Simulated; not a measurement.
# CuCl: how well frozen cores do

Aim: solve CuCl at one geometry with all-electron LAPW, frozen-core PAW and all-electron PAW on datasets made for the crystal, and see where they agree.

Program: an electronic-structure code. Level of theory: DFT PBE, scalar-relativistic. These are calculated values, not measurements.

**Measured values to compare with.**

A printed reference work, data compilation reports, for a bulk crystal of CuCl at 4.2 K: band gap 3.399 eV (direct).

The runs below are set against these values where they give the same quantity.

## (1) The system as given

Symmetry: F-43m, No. 216, cubic system. The conventional cell has a = 5.420 Å, b = 5.420 Å, c = 5.420 Å, α = 90.00°, β = 90.00°, γ = 90.00°. Cu (site symmetry -43m) has 4 Cl at 2.35 Å as nearest neighbours. Around Cl (site symmetry -43m) lie 4 Cu at 2.35 Å.

Coordinates:

```cif
data_structure
_symmetry_space_group_name_H-M 'F-43m'
_symmetry_Int_Tables_number 216
_cell_length_a 5.4202
_cell_length_b 5.4202
_cell_length_c 5.4202
_cell_angle_alpha 90.000
_cell_angle_beta 90.000
_cell_angle_gamma 90.000
_cell_volume 159.24
loop_
_atom_site_label
_atom_site_type_symbol
_atom_site_symmetry_multiplicity
_atom_site_Wyckoff_symbol
_atom_site_fract_x
_atom_site_fract_y
_atom_site_fract_z
_atom_site_occupancy
Cu1 Cu 4 a 0.00000 0.00000 0.00000 1
Cl1 Cl 4 c 0.25000 0.25000 0.25000 1
```

The file gives the conventional cell by its symmetry; the runs use the cell typed in the input.

The cell is a deposited one (Crystallography Open Database entry 9013925); the temperature and pressure of the measurement aren't taken into account, and nothing was relaxed.

Atoms are numbered in the order of the input: Cu1, Cl2.

## (2) All-electron LAPW

input.yaml reads:

```yaml
crystal:
  lattice:
    - [0.0, 2.7101, 2.7101]
    - [2.7101, 0.0, 2.7101]
    - [2.7101, 2.7101, 0.0]
  atoms:
    - { symbol: Cu, position: [0.0, 0.0, 0.0] }
    - { symbol: Cl, position: [0.75, 0.75, 0.75] }
kpoints:
  mp_grid: { grid: [13, 13, 13] }
  band_path:
    path:
      - [0.0, 0.0, 0.0]
      - [-0.5, -0.5, 0.0]
      - [-0.375, -0.375, 0.25]
      - [-0.375, 0.0, 0.375]
      - [0.0, 0.0, 0.0]
      - [0.0, 0.0, 0.5]
      - [-0.5, -0.25, 0.25]
      - [-0.5, -0.5, 0.0]
    npoints: 8
scf:
  occupations: { method: fermi_dirac, width: 0.05 }
hamiltonian:
  xc: pbe
  pseudopotentials: { kind: all_electron, lapw: { basis_error: 0.00025 } }
output:
  forces: true
  stress: true
  eigenvalues: true
  populations: true
  dos: { projected: true, de: 0.2, e_range: [-14, 8] }
```

Log:

```text
Cu: projections on atomic orbitals take those of the free atom 1s2 2s2 2p6 3s2 3p6 3d10 4s1, of charge +0.00 (hamiltonian.pseudopotentials.projection_atoms)
Cl: projections on atomic orbitals take those of the free atom 1s2 2s2 2p6 3s2 3p5, of charge +0.00 (hamiltonian.pseudopotentials.projection_atoms)
LAPW: plane waves up to 9.313 Å⁻¹, error target 2.5e-4 eV per atom; small_component_spin mean_spin; Cl in spheres of 1.052 Å, 15 of its electrons in bands, Dirac shells []; Cu in spheres of 1.295 Å, 19 of its electrons in bands, Dirac shells []
Engine: dft
Pseudopotentials: kind: all_electron
Pseudopotential: Cu, LAPW, valence charge 19, Koelling and Harmon's equation, gaussian nucleus
Pseudopotential: Cl, LAPW, valence charge 15, Koelling and Harmon's equation, gaussian nucleus
Functional definition: PBE
  parameter kappa = 0.804
  parameter beta = 0.06672455060314922
  exchange = pbe_x(kappa = kappa, mu = beta*pi^2/3)
  correlation = pbe_c(beta = beta)
Crystal: 2 atoms, lattice volume = 39.809 Å³
Basis set: ecut = 330.48072539917706 eV, 537 PW (Γ), exchange–correlation at level 2
Bands: 21, of which v1, the nominal top of the filled ones, is band 17 counted from 1 (16 counted from 0)
Symmetry: 24 space group operations
Space group: F-43m (ITA 216), of the structure as read, at distance tolerance 3.4e-5 Å
k-points: 84 of 2197 (time reversal used)
Non-local potential: Cu, projectors of the file, none
Non-local potential: Cl, projectors of the file, none
Initial density: superposition of atomic densities (chi_scale 0.1, normalization cell, long waves kept (reshape's long-wave potential 0.00 eV rms))
Initial wavefunctions: plane waves of lowest kinetic energy (no species holds an atomic orbital)
Functional: x = pbe(κ = 0.804, μ = 0.2195149727645171), c = pbe(β = 0.06672455060314922)
iter 1 solved again at ethr=9.83e-4 eV; its pass at ethr=1.00e-1 eV (dr2=3.34e-1 eV) is discarded
SCF iter   1: F=—  HF=-57593.296394 eV  |F-HF|=—  |Δ(HF+E_count)|=         —  Δρ=2.41e-2  dr2=3.36e-1  ethr=9.83e-4  ⟨swp⟩=2.0  Hψ=12115  notcnv=0
preconditioner: auto → none  [insulator: Δε(μ)=0.183 eV  Ē_g=10.021 eV  σ=0.050 eV  W_gap=0.68  n_scr=14 (ndim 8)  ℏωp=25.0 eV  f_vac=0.178  D(μ)=0.09/eV (n_scr^D=0)  ε∞_Penn≈7.2]
SCF iter   2: F=—  HF=-57593.470760 eV  |F-HF|=—  |Δ(HF+E_count)|=   1.74e-1  Δρ=1.46e-2  dr2=1.20e-1  ethr=9.83e-4  ⟨swp⟩=3.0  Hψ=6107  notcnv=0
SCF iter   3: F=—  HF=-57593.087912 eV  |F-HF|=—  |Δ(HF+E_count)|=   3.83e-1  Δρ=6.22e-3  dr2=1.30e-2  ethr=3.52e-4  ⟨swp⟩=3.0  Hψ=5709  notcnv=0
SCF iter   4: F=—  HF=-57593.082739 eV  |F-HF|=—  |Δ(HF+E_count)|=         —  Δρ=2.26e-3  dr2=1.56e-3  ethr=3.84e-5  ⟨swp⟩=2.0  Hψ=5258  notcnv=0
the basis was enlarged: its passes take 2.9 MiB over the memory plan, 1 of 1 planned eigensolver slots
iter 5 solved again at ethr=1.73e-7 eV; its pass at ethr=4.59e-6 eV (dr2=5.87e-5 eV) is discarded
SCF iter   5: F=—  HF=-57593.082786 eV  |F-HF|=—  |Δ(HF+E_count)|=   4.65e-5  Δρ=3.04e-4  dr2=5.88e-5  ethr=1.73e-7  ⟨swp⟩=2.0  Hψ=8820  notcnv=0
SCF iter   6: F=—  HF=-57593.082747 eV  |F-HF|=—  |Δ(HF+E_count)|=   3.93e-5  Δρ=1.16e-4  dr2=7.61e-6  ethr=1.73e-7  ⟨swp⟩=2.0  Hψ=5045  notcnv=0
SCF iter   7: F=—  HF=-57593.082746 eV  |F-HF|=—  |Δ(HF+E_count)|=   1.37e-7  Δρ=1.68e-5  dr2=1.45e-7  ethr=2.24e-8  ⟨swp⟩=3.0  Hψ=5314  notcnv=0
SCF iter   8: F=-57593.082747 eV  HF=-57593.082747 eV  |F-HF|=9.90e-10  |Δ(HF+E_count)|=   1.49e-7  Δρ=8.99e-7  dr2=2.74e-10  ethr=4.27e-10  ⟨swp⟩=3.0  Hψ=5653  notcnv=0
SCF 1 converged in 8 iterations: F = -57593.082747 eV  dr2 = 2.74e-10
NSCF: frozen V_eff on 57 k-points
SCF converged after 8 iterations
Free energy (F): -57593.082747 eV
Harris-Foulkes:  -57593.082747 eV  (|F-HF|=9.90e-10)
Internal energy: -57593.082728 eV  (E = F + TS)
E sigma→0 (E₀):  -57593.082737 eV
Entropy (-TS):   -0.000018 eV (-0.009 meV/atom)
Fermi energy:    7.984197 eV
--- Per-component energies (eV) ---
  E_band       = -2065.064990
  E_kinetic    = 58431.482660
  E_xc         = -2609.087355
  E_electrostatic = -113415.478033  (all electrons and nuclei)
  E_smearing   = -0.000018  (= −TS)
  E_closure    = 0.000000  (closes the sum)
  E_atoms      = -57586.759004  (free atoms, spherical and without spin; not in F)
  Σ components = -57593.082747   (vs F -57593.082747, Δ=0.00e0)
  Basis errors (estimates in eV, not in F): energy 1.1e-4 per atom: plane waves 1.0e-4 (6.0e-5 summed), levels above the bands 1.4e-73, relativity 9.7e-9, radial functions 9.7e-6, core shells 2.2e-11; eigenvalues (radial functions only) 2.4e-7; not estimated: angular momenta, meshes, grids; target (lapw.basis_error) 2.5e-4; muffin-tin radii Cl 1.052 Å, Cu 1.295 Å
--- Forces (eV/Å), atoms counted from 1 ---
  atom   1  Cu     0.00000000    -0.00000000     0.00000000
  atom   2  Cl    -0.00000000     0.00000000    -0.00000000
  max |Σ_I F_I| component: 2.31e-17 eV/Å
--- Stress (GPa, compression-positive) ---
        0.139299      -0.000000      -0.000000
       -0.000000       0.139299       0.000000
       -0.000000       0.000000       0.139299
  P = ⅓ Tr σ = 0.1393 GPa (1.393 kbar)
--- Band table (eV; the first three rows and the last of 84) ---
  k-point 0: bands = ["-240.0060", "-178.9268", "-178.9268", "-178.9268", "-103.4146", "-60.8437", "-60.8437", "-60.8437", "-9.3787", "2.7152", "2.7152", "2.7152", "6.1620", "6.1620", "7.6316", "7.6316", "7.6316", "8.1625", "14.2850", "14.2850", "14.2850"]
  k-point 1: bands = ["-240.0060", "-178.9268", "-178.9268", "-178.9268", "-103.4146", "-60.8437", "-60.8437", "-60.8437", "-9.3552", "2.5940", "2.7168", "2.7168", "6.1580", "6.1580", "7.4423", "7.6036", "7.6036", "8.4718", "14.1363", "14.3659", "14.3659"]
  k-point 2: bands = ["-240.0060", "-178.9268", "-178.9268", "-178.9268", "-103.4146", "-60.8438", "-60.8437", "-60.8437", "-9.2889", "2.2823", "2.7209", "2.7209", "6.1509", "6.1509", "7.1580", "7.5255", "7.5255", "9.0553", "13.8370", "14.5635", "14.5635"]
  k-point 83: bands = ["-240.0060", "-178.9268", "-178.9268", "-178.9268", "-103.4146", "-60.8441", "-60.8440", "-60.8439", "-8.7971", "1.5630", "1.9261", "2.5231", "5.9834", "6.0814", "6.3398", "6.5355", "6.8620", "12.6460", "12.7547", "14.7980", "15.7410"]
--- Löwdin populations: 2 sites ---
  site symbol       q [e]
     0     Cu     28.4061
     1     Cl     17.4408
  spilling = 0.003328 (of n_electrons = 46.000000)
```

It took 48 s on 1 thread, shared host.

In short: pressure 0.14 GPa; gap 0.53 eV, direct at Γ.

At the corners of the path (eV, zero at the valence-band top):

```
point  band 14  band 15  band 16  band 17  band 18  band 19  band 20
    Γ    -1.47     0.00     0.00     0.00     0.53     6.65     6.65
    X    -1.36    -1.28    -1.09    -1.09     3.43     4.43     8.73
    U    -1.40    -1.32    -1.01    -0.87     4.20     5.08     8.02
    K    -1.40    -1.32    -1.01    -0.87     4.20     5.08     8.02
    Γ    -1.47     0.00     0.00     0.00     0.53     6.65     6.65
    L    -1.40    -1.34    -0.56    -0.56     2.87     6.78     7.08
    W    -1.56    -1.30    -1.10    -0.77     5.04     5.17     7.38
    X    -1.36    -1.28    -1.09    -1.09     3.43     4.43     8.73
```

States per cell, counted by energy window (eV from the valence-band top, on a grid of 0.20 eV):

| from | to | total | Cu 3d | Cl 3p | Cu 4s |
| --- | --- | --- | --- | --- | --- |
| -7 | -6 | 1.73 | 0.07 | 1.36 | 0.27 |
| -6 | -5 | 3.24 | 0.40 | 2.74 | 0.05 |
| -5 | -4 | 1.04 | 0.21 | 0.82 | 0.00 |
| -4 | -3 | 0.00 | 0.00 | 0.00 | 0.00 |
| -3 | -2 | 0.00 | 0.00 | 0.00 | 0.00 |
| -2 | -1 | 6.41 | 6.19 | 0.11 | 0.02 |
| -1 | 0 | 3.59 | 3.00 | 0.52 | 0.02 |
| 0 | 1 | 0.01 | 0.00 | 0.00 | 0.01 |
| 1 | 2 | 0.10 | 0.00 | 0.01 | 0.06 |
| 2 | 3 | 0.33 | 0.00 | 0.05 | 0.22 |
| 3 | 4 | 0.92 | 0.01 | 0.11 | 0.47 |
| 4 | 5 | 1.07 | 0.01 | 0.12 | 0.42 |

## (3) Frozen-core PAW

input.yaml: that of step 2 with these lines changed.

```diff
@@ -25,3 +25,3 @@
   xc: pbe
-  pseudopotentials: { kind: all_electron, lapw: { basis_error: 0.00025 } }
+  pseudopotentials: { kind: paw }
 output:
@@ -30,3 +30,5 @@
   eigenvalues: true
+  efg: { contact_densities: true }
   populations: true
+  bader: true
   dos: { projected: true, de: 0.2, e_range: [-14, 8] }
```

Log:

```text
Engine: dft
Pseudopotentials: kind: paw
Pseudopotential: Cu, paw, valence charge 19, recommended cutoff 420 eV (normal)
Pseudopotential: Cl, paw, valence charge 7, recommended cutoff 420 eV (normal)
Functional definition: PBE
  parameter kappa = 0.804
  parameter beta = 0.06672455060314922
  exchange = pbe_x(kappa = kappa, mu = beta*pi^2/3)
  correlation = pbe_c(beta = beta)
Crystal: 2 atoms, lattice volume = 39.809 Å³
Basis set: ecut = 420 eV, 749 PW (Γ), exchange–correlation on 54×54×54 points (8 copies of the dense FFT grid, shifted against one another)
Bands: 17, of which v1, the nominal top of the filled ones, is band 13 counted from 1 (12 counted from 0)
Symmetry: 24 space group operations
Space group: F-43m (ITA 216), of the structure as read, at distance tolerance 3.4e-5 Å
k-points: 84 of 2197 (time reversal used)
Non-local potential: Cu, projectors of the file, l = 0: 3, l = 1: 2, l = 2: 3, l = 3: 1
Non-local potential: Cl, projectors of the file, l = 0: 2, l = 1: 2, l = 2: 2
PAW form: soft (Blöchl's): semilocal exchange-correlation on the pseudo side does not see the compensation charge
PAW one-centre angular grid: Cu, 590 points (default); XC on 64 Gauss nodes
PAW one-centre angular grid: Cl, 110 points (default); XC on 64 Gauss nodes
Initial density: superposition of atomic densities (neutral atoms: chi_scale 0, normalization atom), corrected by the library's trained network
Initial wavefunctions: pseudopotential atomic-orbital guess
Functional: x = pbe(κ = 0.804, μ = 0.2195149727645171), c = pbe(β = 0.06672455060314922)
SCF iter   1: F=—  HF=-7705.430538 eV  |F-HF|=—  |Δ(HF+E_count)|=         —  Δρ=5.09e-4  dr2=4.26e-5  ethr=1.77e-3  ⟨swp⟩=5.6  Hψ=7235  notcnv=0
preconditioner: auto → none  [insulator: Δε(μ)=0.528 eV  Ē_g=10.383 eV  σ=0.050 eV  W_gap=0.97  n_scr=14 (ndim 8)  ℏωp=25.0 eV  f_vac=0.149  D(μ)=0.00/eV (n_scr^D=0)  ε∞_Penn≈6.8]
SCF iter   2: F=—  HF=-7705.430813 eV  |F-HF|=—  |Δ(HF+E_count)|=   2.75e-4  Δρ=5.42e-4  dr2=6.88e-5  ethr=1.64e-7  ⟨swp⟩=3.0  Hψ=3644  notcnv=0
SCF iter   3: F=—  HF=-7705.430827 eV  |F-HF|=—  |Δ(HF+E_count)|=   1.41e-5  Δρ=4.17e-4  dr2=3.80e-5  ethr=1.64e-7  ⟨swp⟩=2.0  Hψ=2437  notcnv=0
SCF iter   4: F=—  HF=-7705.430841 eV  |F-HF|=—  |Δ(HF+E_count)|=   1.34e-5  Δρ=1.52e-4  dr2=5.14e-6  ethr=1.46e-7  ⟨swp⟩=2.0  Hψ=2089  notcnv=0
SCF iter   5: F=—  HF=-7705.430844 eV  |F-HF|=—  |Δ(HF+E_count)|=   2.67e-6  Δρ=9.46e-5  dr2=2.08e-6  ethr=1.98e-8  ⟨swp⟩=2.2  Hψ=1941  notcnv=0
SCF iter   6: F=—  HF=-7705.430843 eV  |F-HF|=—  |Δ(HF+E_count)|=   3.40e-7  Δρ=3.06e-5  dr2=2.10e-7  ethr=8.01e-9  ⟨swp⟩=2.8  Hψ=2104  notcnv=0
SCF iter   7: F=-7705.430843 eV  HF=-7705.430843 eV  |F-HF|=1.02e-9  |Δ(HF+E_count)|=   2.41e-8  Δρ=2.90e-6  dr2=1.81e-9  ethr=3.85e-10  ⟨swp⟩=4.3  Hψ=4998  notcnv=0
SCF 1 converged in 7 iterations: F = -7705.430843 eV  dr2 = 1.81e-9
NSCF: frozen V_eff on 57 k-points
SCF converged after 7 iterations
Free energy (F): -7705.430843 eV
Harris-Foulkes:  -7705.430843 eV  (|F-HF|=1.02e-9)
Internal energy: -7705.430825 eV  (E = F + TS)
E sigma→0 (E₀):  -7705.430834 eV
Entropy (-TS):   -0.000018 eV (-0.009 meV/atom)
Fermi energy:    7.660028 eV
--- Per-component energies (eV) ---
  E_band       = -519.919110
  E_kinetic    = 461.902379
  E_local      = -5876.946615  (includes V_loc(G=0)·N_el)
  E_nonlocal   = 436.775101
  E_hartree    = 2585.174773
  E_xc         = -193.879729
  E_vxc        = -233.898923  (∫ρ·V_xc dr)
  E_paw        = -2338.115129  (= ΣΔE_a)
  E_vpaw       = -478.097573  (= ΣTr[D̂ρ^β])
  E_aug_tail   = 0.000373  (compensation charges beyond the density's cutoff)
  E_ewald      = -2780.341978
  E_smearing   = -0.000018  (= −TS)
  E_closure    = 0.000000  (closes the sum)
  Σ components = -7705.430843   (vs F -7705.430843, Δ=0.00e0)
--- Forces (eV/Å), atoms counted from 1 ---
  atom   1  Cu     0.00000000    -0.00000000    -0.00000000
  atom   2  Cl     0.00000000    -0.00000000     0.00000000
  max |Σ_I F_I| component: 2.31e-16 eV/Å
--- Stress (GPa, compression-positive) ---
        0.104566       0.000000      -0.000000
        0.000000       0.104566       0.000000
        0.000000       0.000000       0.104566
  P = ⅓ Tr σ = 0.1046 GPa (1.046 kbar)
--- PAW observables at the nuclei: V_zz in 10²¹ V/m², potentials from the cell's mean, atoms counted from 1 ---
  atom   1  Cu V_zz =    +0.000000   η = 0.0000   by run symmetry: forbidden
            electrostatic potential = -3754.197339 V   contact ρ = 147535.507737 e/Å³
  atom   2  Cl V_zz =    -0.000000   η = 0.0000   by run symmetry: forbidden
            electrostatic potential = -1774.494190 V   contact ρ = 24094.515893 e/Å³
--- Band table (eV; the first three rows and the last of 84) ---
  k-point 0: bands = ["-103.7379", "-61.1669", "-61.1669", "-61.1669", "-9.7038", "2.3922", "2.3922", "2.3922", "5.8372", "5.8372", "7.3076", "7.3076", "7.3076", "7.8382", "13.9585", "13.9585", "13.9585"]
  k-point 1: bands = ["-103.7380", "-61.1670", "-61.1669", "-61.1669", "-9.6802", "2.2709", "2.3938", "2.3938", "5.8332", "5.8332", "7.1180", "7.2796", "7.2796", "8.1477", "13.8100", "14.0392", "14.0392"]
  k-point 2: bands = ["-103.7380", "-61.1670", "-61.1669", "-61.1669", "-9.6138", "1.9590", "2.3977", "2.3977", "5.8260", "5.8260", "6.8334", "7.2013", "7.2013", "8.7311", "13.5116", "14.2367", "14.2367"]
  k-point 83: bands = ["-103.7380", "-61.1673", "-61.1672", "-61.1671", "-9.1210", "1.2388", "1.6020", "2.1986", "5.6585", "5.7565", "6.0149", "6.2103", "6.5372", "12.3228", "12.4291", "14.4733", "15.4175"]
--- Löwdin populations: 2 sites ---
  site symbol       q [e]
     0     Cu     18.4031
     1     Cl      7.4410
  spilling = 0.005995 (of n_electrons = 26.000000)
--- Bader charges: 2 sites ---
  site symbol  charge [e]  shift [e]
     0     Cu      0.5978     0.0000
     1     Cl     -0.5978     0.0000
  estimated error of the sums over rays = 3.2e-4 e
```

Run time: 24 s. Hardware: 1 thread, shared host.

In short: pressure 0.10 GPa; gap 0.53 eV, direct at Γ.

| atom | Bader charge (e) | basin volume (Å³) |
| --- | --- | --- |
| Cu1 | +0.60 | 15.31 |
| Cl2 | -0.60 | 24.50 |

(Part 1 of 2 ends here.)
